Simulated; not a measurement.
GdIn5Rh:

```
Gd In Rh
1.0
     4.64585    0.00000    0.00000
     0.00000    4.64585    0.00000
     0.00000    0.00000    7.47232
Gd In Rh
1 5 1
Direct
  0.00000 0.00000 0.00000
  0.50000 0.50000 0.00000
  0.50000 0.00000 0.69787
  0.50000 0.00000 0.30213
  0.00000 0.50000 0.69787
  0.00000 0.50000 0.30213
  0.00000 0.00000 0.50000
```

The cell is a database's computed one.

| Item | Value |
| --- | --- |
| Program | unnamed code |
| Task | single point |
| Functional | PBEsol |
| Potentials or basis | built-in PAW |
| Cutoff | 420 eV (not typed: the program's choice for these potentials) |
| k mesh | 6 × 6 × 4 |
| Occupations | fermi-dirac, width 0.05 eV |
| Spin | collinear spin, ferromagnetic start |
| Starting moments | [7.0, 0.0, 0.0, 0.0, 0.0, 0.0, 0.6] μB |

On this cell: pressure -2.1 GPa; largest force 0.009 eV/Å; net moment 6.85 μB per cell; site moments Gd +6.95; In -0.03, -0.01; Rh -0.03 μB; band gap on the k mesh none (metal or under the smearing width).

The same run follows on a disturbed copy (atoms moved at random, drawn with an rms of 0.05 Å):

```xyz
7
Lattice="4.6459 0.0000 0.0000 0.0000 4.6459 0.0000 0.0000 0.0000 7.4723" Properties=species:S:1:pos:R:3 pbc="T T T"
Gd    0.0285    0.0342   -0.0128
In    2.2942    2.3337   -0.0304
In    2.3420   -0.0421    5.1999
In    2.2991    0.0137    2.2874
In   -0.0131    2.3144    5.2201
In    0.0406    2.3473    2.2659
Rh   -0.0463   -0.0312    3.7616
```

Q: What does the disturbed cell give?

A: The energy (extrapolated to zero smearing) moves by +6.3 meV/atom; pressure -1.8 GPa; largest force 0.501 eV/Å; net moment 6.85 μB per cell; site moments Gd +6.94; In -0.02, -0.01; Rh -0.03 μB; band gap on the k mesh none (metal or under the smearing width).

Forces in eV/Å, atoms in the order of the input:
```
Gd  -0.235 -0.131  0.118
In   0.213  0.019  0.118
In  -0.304  0.092  0.233
In   0.115  0.008 -0.256
In   0.010 -0.070  0.015
In  -0.189 -0.197 -0.083
Rh   0.391  0.279 -0.145
```

Stress tensor (GPa, compression positive):
```
-1.74  0.00 -0.27
 0.00 -1.96 -0.04
-0.27 -0.04 -1.65
```

Caveats: spin-orbit coupling is left out, which moves the levels of the heavy elements; without U or exact exchange the f levels are misplaced, which can shift volumes; the PAW data sets come from PBE, with cores solved anew for the run's functional, which leaves a small shift of forces and pressure.

Cost: of two timed runs behind this (PBEsol single point; inputs of 7 atoms), the shorter took 21 s of wall time and the longer 81 s, on 4 threads of Arm Neoverse V2. Launch command: `dft run input.yaml --threads 4 --pin off --max-ram 11264MiB --backend cpu --events-out ev --progress --plain --runs-dir out`. The hosts were shared with other jobs. The program was a development build.
